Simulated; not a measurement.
CHCl3 on a (110) slab of GaSb (F-43m (No. 216)), 4 planes, outer planes GaSb (top) and GaSb (bottom), 1 a cell of 53.1 Å², relaxed and still whole (its atoms last):

```yaml
crystal:
  lattice:
    - [8.66808, 0.00000, 0.00000]
    - [0.00000, 6.12926, 0.00000]
    - [0.00000, 0.00000, 26.20316]
  atoms:
    - { symbol: Ga, position: [0.25000, 0.50000, 0.30531] }
    - { symbol: Ga, position: [0.75000, 0.50000, 0.30531] }
    - { symbol: Sb, position: [0.50000, 0.25000, 0.30531] }
    - { symbol: Sb, position: [0.00000, 0.25000, 0.30531] }
    - { symbol: Ga, position: [0.50000, 0.00000, 0.38801] }
    - { symbol: Ga, position: [0.00000, 0.00000, 0.38801] }
    - { symbol: Sb, position: [0.75000, 0.75000, 0.38801] }
    - { symbol: Sb, position: [0.25000, 0.75000, 0.38801] }
    - { symbol: Ga, position: [0.74995, 0.50812, 0.47575] }
    - { symbol: Ga, position: [0.24933, 0.50867, 0.47596] }
    - { symbol: Sb, position: [0.99958, 0.25713, 0.47049] }
    - { symbol: Sb, position: [0.49974, 0.25919, 0.47018] }
    - { symbol: Ga, position: [0.99778, 0.94690, 0.54012] }
    - { symbol: Ga, position: [0.50449, 0.94517, 0.53798] }
    - { symbol: Sb, position: [0.25262, 0.73086, 0.56364] }
    - { symbol: Sb, position: [0.74911, 0.71810, 0.56537] }
    - { symbol: Cl, position: [0.24682, 0.14078, 0.68804] }
    - { symbol: C, position: [0.11106, 0.31475, 0.65842] }
    - { symbol: Cl, position: [0.94661, 0.16048, 0.63605] }
    - { symbol: Cl, position: [0.05024, 0.52822, 0.69883] }
    - { symbol: H, position: [0.16489, 0.38863, 0.62459] }
```

The calculation used DFT PBE+D3(BJ), scalar-relativistic, plane waves, PAW. Cutoff 420 eV; k points 2×3×1 on the computed 21-atom cell (Γ-centred); Gaussian smearing, width 0.10 eV; no spin polarisation. The cell repeats along c with a dipole correction in the vacuum.

It binds with 0.52 eV a molecule against the clean slab and the free molecule (no zero-point or thermal terms); its shortest contact is H–Sb 2.74 Å. Take first-order desorption with no barrier to adsorption, no reaction on the face and an assumed prefactor of 10^13 s⁻¹.

(1) How long does a molecule stay at 400 K?

(2) Where does its peak lie in a desorption experiment heated at 2 K/s?

(3) Is this physisorption or chemisorption?

The clean reference is an ideal cut relaxed in this small cell. Real faces with dangling bonds reconstruct or are passivated, and a lower clean face would weaken the binding, shorten τ and lower T_p.

## Answers

(1) τ = ν⁻¹·exp(E/k_BT) with k_BT = 0.0345 eV: E/k_BT = 15.1, so τ ≈ 4×10^-7 s. At about one hit a site a second (10⁻⁶ mbar) the coverage is near τ × 1 s⁻¹, so a layer needs roughly 3×10^0 mbar.

(2) The peak obeys E/(k_B·T_p²) = (ν/β)·exp(−E/k_BT_p). Solving gives T_p ≈ 194 K (E/k_BT_p = 31.1). An error of 0.1 eV in E moves it by about 37 K, and larger molecules have larger prefactors, which lowers it.

(3) The tightest contact, Cl–Ga 2.87 Å, is 1.28 times the sum of covalent radii, and deformation and lateral interaction add up to -0.02 eV; about 0.04 e cross the plane between them. It lies between the two: closer or more distorted than a van der Waals contact, longer than a covalent bond.

Wall-clock times, where recorded: PBE+D3(BJ) cell relaxation (2 atoms), 2.3 s; PBE+D3(BJ) single point (3 runs, 5 to 21 atoms), 4.3 to 40 s each; PBE+D3(BJ) relaxation (4 runs, 5 to 21 atoms), 18 s to 18 min each. They ran on 4 threads of various AMD EPYC, Arm Neoverse and Intel Xeon processors. Launch command of the longest: `dft run input.yaml --threads 4 --pin off --max-ram 10240MiB --backend cpu --events-out ev --progress --plain --runs-dir out`. Each time covers all that its run computed. The hosts were shared, and the program was a development build.
